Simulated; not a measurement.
# ZrSe3: relaxing the atoms and phonons

Aim: for ZrSe3, 2 runs in a chain (relaxing the atoms and phonons).

Computed with an electronic-structure code (DFT r2SCAN, scalar-relativistic, plane waves, PAW, unless a step's input says otherwise).

### 1 The structure to begin with

It takes space group P2_1/m (No. 11, monoclinic). The conventional cell has a = 5.410 Å, b = 3.770 Å, c = 9.450 Å, α = 90.00°, β = 97.50°, γ = 90.00°. Zr (site symmetry m) has 8 Se at 2.72 to 2.89 Å in its first shell of neighbours. Around Se (site symmetry m) lie 1 Se at 2.35 Å and 2 Zr at 2.74 Å. Around Se (site symmetry m) lie 1 Se at 2.35 Å and 2 Zr at 2.73 Å. Around Se (site symmetry m) lie 4 Zr at 2.72 to 2.89 Å.

Coordinates:

```cif
data_structure
_symmetry_space_group_name_H-M 'P2_1/m'
_symmetry_Int_Tables_number 11
_cell_length_a 5.4100
_cell_length_b 3.7700
_cell_length_c 9.4500
_cell_angle_alpha 90.000
_cell_angle_beta 97.500
_cell_angle_gamma 90.000
_cell_volume 191.09
loop_
_atom_site_label
_atom_site_type_symbol
_atom_site_symmetry_multiplicity
_atom_site_Wyckoff_symbol
_atom_site_fract_x
_atom_site_fract_y
_atom_site_fract_z
_atom_site_occupancy
Zr1 Zr 2 e 0.71500 0.25000 0.34300 1
Se1 Se 2 e 0.88800 0.75000 0.16900 1
Se2 Se 2 e 0.45500 0.75000 0.17500 1
Se3 Se 2 e 0.76400 0.75000 0.55300 1
```

The structure rests on an entry of the Crystallography Open Database; cell or positions may have been set otherwise for this series.

### 2 Relaxing the atoms: ZrSe3, no spin

input.yaml reads:

```yaml
crystal:
  lattice:
    - [5.41, 0.0, 0.0]
    - [0.0, 3.77, 0.0]
    - [-1.2334725165, 0.0, 9.36915394]
  atoms:
    - { symbol: Zr, position: [0.715, 0.25, 0.343] }
    - { symbol: Zr, position: [0.285, 0.75, 0.657] }
    - { symbol: Se, position: [0.888, 0.75, 0.169] }
    - { symbol: Se, position: [0.112, 0.25, 0.831] }
    - { symbol: Se, position: [0.455, 0.75, 0.175] }
    - { symbol: Se, position: [0.545, 0.25, 0.825] }
    - { symbol: Se, position: [0.764, 0.75, 0.553] }
    - { symbol: Se, position: [0.236, 0.25, 0.447] }
scf:
  occupations: { method: fixed }
output:
  forces: true
  stress: true
  eigenvalues: true
  write_density: true
  write_potential: true
  elf: true
  volumetric_format: npy
kpoints:
  mp_grid: { grid: [5, 7, 3] }
hamiltonian:
  xc: r2scan
relax:
  f_tol: 0.003
  max_steps: 60
```

Command:

```console
$ dft run input.yaml --threads 8 --pin off --max-ram 32768MiB --backend cpu --events-out ev --progress --plain --runs-dir out
```

The log of the run, cut to the lines that bear on the results:

```text
Warning: output.stress: scf.convergence.dr2_threshold = 9e-9 eV (the default of a walk held to its f_tol) is looser than the 8e-10 eV advised for a printed stress (1e-10 eV for each atom of the cell: 8). What an SCF threshold leaves in a stress goes as its square root, and in the free [...]
Warning: RAYON_NUM_THREADS=8 ignored (pool sized by the plan → 8); use --threads N
[...]
Pseudopotentials: kind: paw
Pseudopotential: Zr, paw, valence charge 12, recommended cutoff 500 eV (meta_gga), Zr.paw
Pseudopotential: Se, paw, valence charge 16, recommended cutoff 500 eV (meta_gga), Se.paw
Functional definition: r2SCAN
[...]
Crystal: 8 atoms, lattice volume = 191.090 Å³
Basis set: ecut = 500 eV, 4809 PW (Γ), exchange–correlation on 160×120×288 points (64 copies of the dense FFT grid, shifted against one another)
Bands: 72, of which v1, the nominal top of the filled ones, is band 60 counted from 1 (59 counted from 0)
Symmetry: 4 space group operations
Space group: P21/m (ITA 11), of the structure as read, at distance tolerance 5.8e-5 Å
k-points: 32 of 105
[...]
SCF iter   1: F=—  HF=-41268.572976 eV  |F-HF|=—  |Δ(HF+E_count)|=         —  Δρ=9.40e-3  dr2=3.42e-1  dr2_τ=4.99e-2  ethr=1.77e-3  ⟨swp⟩=4.4  Hψ=6829  notcnv=0  defer=286
[...]
relax step   1: F+E_penalty+E_count = -41268.65817977 eV  Δ(F+E_penalty+E_count) = +0.000e0 eV  max|allowed force component| = 1.409e-1 eV/Å  Δτ_max = 0.0000 Å  (8 SCF iters, dr2 threshold 2.25e-7 eV, accepted)
[...]
SCF converged after 2 iterations
Free energy (F): -41268.666332 eV
[...]
E sigma→0 (E₀):  -41268.666332 eV
Fermi energy:    9.234682 eV
[...]
--- Forces (eV/Å), atoms counted from 1 ---
  atom   1  Zr    -0.00056044     0.00000000    -0.00021321
  atom   2  Zr     0.00056044    -0.00000000     0.00021321
  atom   3  Se    -0.00002068     0.00000000    -0.00068869
  atom   4  Se     0.00002068    -0.00000000     0.00068869
  atom   5  Se    -0.00000413     0.00000000     0.00067003
  atom   6  Se     0.00000413    -0.00000000    -0.00067003
  atom   7  Se    -0.00005845     0.00000000    -0.00062137
  atom   8  Se     0.00005845     0.00000000     0.00062137
[...]
--- Stress (GPa, compression-positive) ---
        1.499749      -0.000000       0.000648
       -0.000000       1.053922       0.000000
        0.000648       0.000000       1.411598
  P = ⅓ Tr σ = 1.3218 GPa (13.218 kbar)
--- Band table (eV; the first three rows and the last of 32) ---
[...]
--- Relaxed structure (5 steps of the walk, 4 accepted, 0 SCFs on fresh bases) ---
  F+E_penalty+E_count = -41268.66633181 eV   max|allowed force component| = 6.856e-4 eV/Å
  atoms:
    - { symbol: Zr, position: [0.7144598504878392, 0.25, 0.34265433193630357] }
    - { symbol: Zr, position: [0.2855401495121608, 0.7500000000000001, 0.6573456680636967] }
    - { symbol: Se, position: [0.8863651388343481, 0.7500000000000001, 0.16594441644498475] }
    - { symbol: Se, position: [0.11363486116565176, 0.25, 0.8340555835550154] }
    - { symbol: Se, position: [0.45447407521065775, 0.7500000000000001, 0.1727482346435755] }
    - { symbol: Se, position: [0.5455259247893424, 0.25, 0.8272517653564246] }
    - { symbol: Se, position: [0.7628556715201468, 0.7500000000000001, 0.5540117081528744] }
    - { symbol: Se, position: [0.23714432847985314, 0.25, 0.4459882918471257] }
```

Run time: 42 s. Hardware: 8 threads of Intel Xeon Platinum 8488C (Sapphire Rapids), shared host; peak memory 1.8 GiB.

Step by step:

| step | E - E(step 1) (eV/cell) | largest force component (eV/Å) |
| --- | --- | --- |
| 1 | 0.0000 | 0.1409 |
| 2 | 0.0842 | 0.4821 |
| 3 | -0.0080 | 0.0264 |
| 4 | -0.0081 | 0.0124 |
| 5 | -0.0082 | 0.0007 |

Step 1 is the start. Step 2 was tried and not accepted.

Density in a lattice plane of the grid's cell (edges 5.41 and 9.45 Å, at 0.250 of the third edge), which holds Zr and Se.

Ten even steps from ' ' (0.01 e/Å³) to '@' (33.09 e/Å³):
```
                            
                            
  ++%%..      ==##..        
  ====        ==++          
                            
                            
                            
                            
                            
      ....                  
    ..@@**                  
      ::..          ..      
                  ..  ..    
                  ....      
                            
                            
                            
                            
                            
                            
```
Columns run along the first of these edges and rows up along the second, over one cell in 14 and 20 even steps from the bottom left corner. Atoms in the plane (fractional): Zr at (0.71, 0.34), Se at (0.11, 0.83), Se at (0.55, 0.83), Se at (0.24, 0.45).

ELF in the same plane.

Values, 12 rows by 6 columns:
```
0.85 0.84 0.51 0.80 0.88 0.10
0.68 0.19 0.63 0.16 0.70 0.15
0.77 0.75 0.44 0.79 0.68 0.09
0.28 0.28 0.15 0.49 0.08 0.02
0.04 0.57 0.66 0.07 0.05 0.07
0.37 0.70 0.70 0.37 0.07 0.07
0.74 0.51 0.73 0.39 0.72 0.56
0.33 0.77 0.74 0.11 0.36 0.77
0.06 0.06 0.05 0.07 0.57 0.14
0.06 0.01 0.05 0.11 0.04 0.11
0.02 0.01 0.02 0.03 0.02 0.03
0.18 0.59 0.07 0.18 0.30 0.02
```
Columns run along the first of these edges and rows up along the second, over one cell in 6 and 12 even steps from the bottom left corner. Atoms in the plane (fractional): Zr at (0.71, 0.34), Se at (0.11, 0.83), Se at (0.55, 0.83), Se at (0.24, 0.45).

Both are smooth fields of the valence electrons: close to the nuclei they are not physical.

Maxima of ELF outside the ion cores: 0.89 beside Se, off the lines to its neighbours, 0.8 Å from Se; 0.86 on the Se–Zr line, 0.9 Å from Se; 0.65 on the Se–Se line, 1.1 Å from Se.

[end of part 1 of 2]
